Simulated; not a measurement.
V2H single point

The input, for the program (plane waves, PAW):

```yaml
crystal:
  lattice:
    - [2.25585988, 1.51739454, 0.0]
    - [2.25585988, -1.51739454, 0.0]
    - [0.4324271, 0.0, -4.49095169]
  atoms:
    - { symbol: V, position: [0.0, 0.0, 0.0] }
    - { symbol: V, position: [0.5, 0.5, 0.5] }
    - { symbol: H, position: [0.75, 0.75, 0.75] }
  symmetry: { tolerance: 0.0003 }
kpoints:
  mp_grid: { grid: [9, 9, 5], shift: [0, 0, 0] }
  band_path:
    path:
      - [0.0, 0.0, 0.0]
      - [0.3641618, -0.3641618, 0.0]
      - [-0.3641618, -0.6358382, 0.0]
      - [-0.5, -0.5, 0.0]
      - [0.0, 0.0, 0.0]
      - [-0.5, -0.5, -0.5]
      - [-0.35321994, -0.64678006, -0.5]
      - [0.35321994, -0.35321994, -0.5]
      - [0.0, 0.0, -0.5]
      - [0.0, 0.0, 0.0]
      - [0.0, -0.5, -0.5]
    npoints: 6
magnetization:
  spin_polarized: false
scf:
  occupations: { method: fermi_dirac }
  lower_state_search: "off"
  max_iter: 200
hamiltonian:
  pseudopotentials: { kind: paw }
  xc: lda
basis:
  ecutwfc: 420
  fft_grid_basis: typed
output:
  forces: true
  stress: true
  eigenvalues: true
  bader: true
  populations: true
  elf: true
  write_potential: true
  volumetric_format: npy
  dos:
    e_range: [-12, 8]
    de: 0.05
    projected: { site_lists: { H: [H], V: [V] } }
checkpoint:
  read: saved_state
```

The saved state is an earlier solution for the same cell, perhaps on another mesh. 

Output (shortened):

```
Pseudopotentials: kind: paw
Pseudopotential: V, paw, valence charge 13, recommended cutoff 420 eV (normal), V.paw
Pseudopotential: H, paw, valence charge 1, recommended cutoff 420 eV (normal), H.paw
Functional definition: SPW92
  exchange = slater_x
  correlation = pw_c
Crystal: 3 atoms, lattice volume = 30.745 Å³
Basis set: ecut = 420 eV, 599 PW (Γ)
Bands: 18, of which v1, the nominal top of the filled ones, is band 14 counted from 1 (13 counted from 0)
Symmetry: 4 space group operations
Space group: C2/m (ITA 12), of the structure as read, at distance tolerance 9.4e-4 Å
k-points: 115 of 405
Initial density: read from a saved state, or passed on in memory by an earlier SCF of this step, an earlier step, the calling program or the single point that the run made first
Functional: x = slater, c = lda
SCF iter   1: F=—  Δρ=1.60e-3  dr2=3.29e-4
SCF iter   2: F=—  Δρ=5.49e-4  dr2=3.14e-5
SCF iter   3: F=—  Δρ=2.13e-4  dr2=1.25e-5
SCF iter   4: F=—  Δρ=9.28e-5  dr2=6.80e-7
SCF iter   5: F=-5736.6719 eV  Δρ=1.87e-5  dr2=5.06e-8
SCF iter   6: F=-5736.6719 eV  Δρ=3.48e-6  dr2=9.15e-10
Free energy (F): -5736.6719 eV
Harris-Foulkes:  -5736.6719 eV  (|F-HF|=5.83e-10)
Internal energy: -5736.5968 eV  (E = F + TS)
E sigma→0 (E₀):  -5736.6344 eV
Entropy (-TS):   -0.0751 eV (-25.049 meV/atom)
Fermi energy:    14.5442 eV
--- Per-component energies (eV) ---
  E_band       = -335.8135
  E_kinetic    = 684.3811
  E_local      = -1942.1016  (includes V_loc(G=0)·N_el)
  E_nonlocal   = -81.2302
  E_hartree    = 870.3633
  E_xc         = -267.3030
  E_vxc        = -341.0299  (∫ρ·V_xc dr)
  E_paw        = -2122.9135  (= ΣΔE_a)
  E_vpaw       = -396.5596  (= ΣTr[D̂ρ^β])
  E_aug_tail   = -0.0007  (compensation charges beyond the density's cutoff)
  E_ewald      = -2878.4844
  E_core_change = 0.6923  (= ΣΔE_core)
  E_smearing   = -0.0751  (= −TS)
--- Stress (GPa, compression-positive) ---
      -14.7806       0.0000      -6.7417
        0.0000     -22.2000       0.0000
       -6.7417       0.0000     -17.0677
  P = ⅓ Tr σ = -18.0161 GPa (-180.161 kbar)
--- Löwdin populations: 3 sites ---
  site symbol       q [e]
     0      V     12.7511
     1      V     12.7511
     2      H      1.2153
  spilling = 0.0105 (of n_electrons = 27.0000)
--- Bader charges: 3 sites ---
  site symbol  charge [e]  shift [e]
     0      V      0.3182     0.0009
     1      V      0.3183     0.0009
     2      H     -0.6365     0.0018
```

Origin: a database entry at a rescaled volume. Caveats: no spin polarisation, so a magnetic state may lie lower; atoms or cell far from equilibrium.

The run behind this (3 atoms in its input) took 21 s on one thread (processor not recorded). The program was a development build.
